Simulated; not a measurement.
The system is Mg3Sb2.

```xyz
5
Lattice="4.5820 0.0000 0.0000 -2.2910 3.9681 0.0000 0.0000 0.0000 7.2440" Properties=species:S:1:pos:R:3 pbc="T T T"
Sb    2.2910    1.3227    5.5417
Sb    0.0000    2.6454    1.7023
Mg    0.0000    0.0000    0.0000
Mg    2.2910    1.3227    2.6803
Mg    0.0000    2.6454    4.5637
```

Base run:

* Program: an electronic-structure code
* Functional: PBE
* Potentials or basis: all-electron LAPW, scalar-relativistic
* Cutoff: 198 eV
* Density cutoff: 791 eV
* Basis error allowed: 0.001 eV/atom
* k mesh: 7 × 7 × 4
* Occupations: fermi-dirac, width 0.05 eV
* Spin: no spin polarisation

Its results: band gap on the k mesh 0.36 eV, indirect (least direct gap 1.17 eV); pressure 0.9 GPa; largest force 0.479 eV/Å.

Question: After a change of settings the same cell gave: band gap on the k mesh 0.79 eV, indirect (least direct gap 1.86 eV); pressure 0.0 GPa; largest force 0.339 eV/Å. Which change was it?
A. functional from PBE to PBEsol
B. functional from PBE to r2SCAN; basis error allowed from 0.001 eV/atom to 0.002 eV/atom
C. functional from PBE to LDA; basis error allowed from 0.001 eV/atom to 0.002 eV/atom
D. functional from PBE to PBEsol; basis error allowed from 0.001 eV/atom to 0.002 eV/atom

Answer: B.

Caveats: spin-orbit coupling is left out, which moves the levels of the heavy elements; an odd mesh through Γ misses points on the zone boundary, where band edges often lie (some runs); the mesh misses the band edges, which the band path finds closer together (some runs).

Not every run made on this cell is shown here.

Wall-clock times with 5 atoms in the input: PBE single point, 8.2 s; PBEsol single point, 8.5 s; LDA band structure, 16 s; PBEsol band structure, 17 s; r2SCAN band structure, 19 s. They ran on 4 threads of various Arm Neoverse and Intel Xeon processors. Launch command: `dft run input.yaml --threads 4 --pin off --max-ram 12288MiB --backend cpu --events-out ev --progress --plain --runs-dir out`. This isn't a like-for-like benchmark. The hosts were shared, and the program was a development build.
